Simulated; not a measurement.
CaF2 (Fluorite): the effect of functional

CaF2 (Fluorite):

```
Ca F
1.0
     0.00000    2.73100    2.73100
     2.73100    0.00000    2.73100
     2.73100    2.73100    0.00000
Ca F
1 2
Direct
  0.00000 0.00000 0.00000
  0.75000 0.75000 0.75000
  0.25000 0.25000 0.25000
```

Alike in all runs:

- Program: an electronic-structure code
- Task: band structure
- Potentials or basis: all-electron LAPW, scalar-relativistic
- Basis error allowed: 0.002 eV/atom
- k mesh: 8 × 8 × 8
- Occupations: fermi-dirac, width 0.05 eV
- Spin: no spin polarisation

```tsv
functional	cutoff	gap on the mesh (eV)	pressure (GPa)
PBE	240 eV (chosen from the basis error)	7.29	2.2
LDA	239 eV (chosen from the basis error)	6.91	-6.4
PBEsol	240 eV (chosen from the basis error)	?	?
r2SCAN	240 eV (chosen from the basis error)	7.95	-1.1
```

What does the run with functional PBEsol give?

gap on the mesh 7.11 eV; pressure -1.9 GPa.

Wall times with 3 atoms in the input: LDA band structure, 5.9 s; PBEsol band structure, 5.9 s; PBE band structure, 6.1 s; r2SCAN band structure, 6.7 s. They ran on 2 threads of Arm Neoverse V2. This isn't a like-for-like benchmark. The hosts were shared, and the program was a development build.
